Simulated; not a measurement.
Input of a run:

The input input.yaml:

```yaml
crystal:
  lattice:
    - [3.5098476785, 0.0, 0.0]
    - [-1.7549238393, 3.039617253, 0.0]
    - [0.0, 0.0, 6.59959885]
  atoms:
    - { symbol: Ta, position: [0.0, 0.0, 0.0] }
    - { symbol: Se, position: [0.3333333333, 0.6666666667, 0.24660727] }
    - { symbol: Se, position: [0.6666666667, 0.3333333333, 0.75339273] }
hamiltonian:
  xc: lda
  pseudopotentials: { kind: paw }
kpoints:
  mp_grid: { grid: [9, 9, 4] }
scf:
  occupations: { method: fermi_dirac, width: 0.05 }
output:
  forces: true
  stress: true
relax:
  f_tol: 0.01
  max_steps: 40
  cell: { stress_tol: 0.05 }
```

Potentials or basis: built-in PAW.

Launch:

```bash
$ dft run input.yaml --threads 2 --pin off --max-ram 5632MiB --backend cpu --events-out ev --progress --plain --runs-dir out
```

Task: Estimate the relaxed cell.

Result: a = 3.396 Å, b = 3.396 Å, c = 6.133 Å, α = 90.00°, β = 90.00°, γ = 120.00°.

Task: Estimate the space group after relaxing (to 0.05 Å).

Result: P-3m1 (No. 164).

Task: Predict the relaxed volume.

Result: 20.42 Å³/atom.

The path:
```
step  energy change (eV)  largest force (eV/Å)  volume (Å³)
   1              0.0000                0.2018        70.41
   2             -0.0903                0.3218        62.20
   3             -0.1265                0.0158        62.35
   4             -0.1299                0.0548        60.65
   5             -0.1308                0.0002        61.35
   6             -0.1309                0.0010        61.27
   7             -0.1294                0.0007        61.27
```

Caveat: the plane-wave basis is chosen anew once the cell has moved, so the energies of steps on either side of that aren't comparable; the PAW data sets come from PBE, with cores solved anew for the run's functional, which leaves a small shift of forces and pressure. Spin-orbit coupling is left out, which matters for the levels of Ta.

Timing: the LDA cell relaxation behind this (3 atoms in its input) took 13 s on 2 threads of Intel Xeon Platinum 8259CL (Skylake/Cascade Lake), with a peak memory of 0.46 GiB. The host was shared, and the program was a development build.
